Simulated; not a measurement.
The system is Te2W.

```
CELL_PARAMETERS angstrom
3.49600 0.00000 0.00000
0.00000 6.28200 0.00000
0.00000 0.00000 14.07000
ATOMIC_POSITIONS crystal
W 0.00000 0.90050 0.50000
W 0.50000 0.09950 0.00000
W 0.50000 0.54140 0.51490
W 0.00000 0.45860 0.01490
Te 0.50000 0.80020 0.36000
Te 0.00000 0.19980 0.86000
Te 0.00000 0.85170 0.11070
Te 0.50000 0.14830 0.61070
Te 0.50000 0.35590 0.15510
Te 0.00000 0.64410 0.65510
Te 0.00000 0.29410 0.40350
Te 0.50000 0.70590 0.90350
```

* Program: an electronic-structure code
* Task: relaxation of cell and atoms
* Functional: PBEsol
* Dispersion: D4
* Potentials or basis: built-in PAW
* Cutoff: 420 eV (not typed: the program's choice for these potentials)
* k mesh: 8 × 5 × 2
* Occupations: fermi-dirac, width 0.05 eV
* Spin: no spin polarisation

At the start: volume 25.75 Å³/atom.

Question: Where does the relaxation end?

Answer: It ends after 7 steps and the volume is 23.91 Å³/atom (-7.1 %); space group Pmn2_1 (No. 31, to 0.05 Å).

The path:
| step | energy change (eV) | largest force (eV/Å) | volume (Å³) |
| --- | --- | --- | --- |
| 1 | 0.0000 | 0.2292 | 309.00 |
| 2 | -0.1778 | 0.0824 | 294.62 |
| 3 | -0.2039 | 0.1311 | 286.14 |
| 4 | -0.2103 | 0.1111 | 287.01 |
| 5 | -0.2115 | 0.1026 | 287.13 |
| 6 | -0.2126 | 0.0038 | 286.95 |
| 7 | -0.2078 | 0.0039 | 286.95 |

Final structure:
```
CELL_PARAMETERS angstrom
3.45719 0.00000 0.00000
0.00000 6.22862 0.00000
0.00000 0.00000 13.32594
ATOMIC_POSITIONS crystal
W 0.00000 0.89282 0.49952
W 0.50000 0.10718 0.99952
W 0.50000 0.53733 0.51534
W 0.00000 0.46267 0.01534
Te 0.50000 0.79514 0.35135
Te 0.00000 0.20486 0.85135
Te 0.00000 0.85786 0.11393
Te 0.50000 0.14214 0.61393
Te 0.50000 0.36091 0.16355
Te 0.00000 0.63909 0.66355
Te 0.00000 0.28785 0.40051
Te 0.50000 0.71215 0.90051
```

Caveat: the plane-wave basis is chosen anew once the cell has moved, so the energies of steps on either side of that aren't comparable; the PAW data sets come from PBE, with cores solved anew for the run's functional, which leaves a small shift of forces and pressure.

Timing: the PBEsol+D4 cell relaxation behind this (12 atoms in its input) took 3.3 min of wall time on 4 threads of Arm Neoverse V1, with a peak memory of 1.4 GiB. The command was `dft run input.yaml --threads 4 --pin off --max-ram 11264MiB --backend cpu --events-out ev --progress --plain --runs-dir out`. The host was shared, so the time is rough. The program was a development build.
